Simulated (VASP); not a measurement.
# TaRu in VASP: convergence with k mesh

The system is TaRu.

```
Ta Ru
1.0
     1.65412   -2.34161    0.00000
     1.65412    2.34161    0.00000
     0.00000    0.00000    4.16242
Ta Ru
1 1
Direct
  0.50000 0.50000 0.50000
  0.00000 0.00000 0.00000
```

The cell comes from a database or a generator and needn't be the stable form of this composition.

```yaml
Program: VASP 6.6.1
Task: single point
Functional: PBE
Potentials_or_basis: VASP PAW PBE potentials, release 64 (Ta_sv_GW, Ru_sv_GW)
Cutoff: 600 eV
k_mesh: 2 × 2 × 2
Occupations: methfessel-paxton, width 0.1 eV
Spin: no spin polarisation
```

These are the settings of the first run; the series varies k mesh, with any setting tied to it.

Hardware: 1 thread of Intel(R) Xeon(R) 6975P-C (Granite Rapids), with other jobs on the host.

| k mesh | energy less the tightest run, at zero smearing (meV/atom) | pressure (GPa) | SCF cycles | CPU time (s) | peak memory (GiB) |
| --- | --- | --- | --- | --- | --- |
| 2 × 2 × 2 | 306.65 | -6.42 | 18 | 8.1 | 0.16 |
| 3 × 3 × 2 | 14.37 | -0.08 | 17 | 8.6 | 0.16 |
| 4 × 4 × 3 | 6.25 | -1.60 | 16 | 9.7 | 0.17 |
| 6 × 6 × 4 | 2.48 | -0.93 | 18 | 18 | 0.19 |
| 7 × 7 × 5 | 11.68 | -0.98 | 19 | 21 | 0.2 |
| 9 × 9 × 6 | -8.60 | -1.42 | 19 | 38 | 0.25 |
| 11 × 11 × 7 | 2.36 | -1.32 | 19 | 59 | 0.29 |
| 13 × 13 × 9 | -0.99 | -1.29 | 19 | 84 | 0.38 |
| 16 × 16 × 11 | 0.00 | -1.29 | 19 | 140 | 0.56 |

Against the tightest run, the energy stays within 1 meV/atom from 13 × 13 × 9 on; the pressure stays within 0.1 GPa from 11 × 11 × 7 on. Meshes of other sizes hit other points, so gaps and Fermi surfaces needn't settle smoothly. The tightest run that finished is the yardstick and may itself not be fully converged.

Spin-orbit coupling is left out, which matters for the levels of Ta.
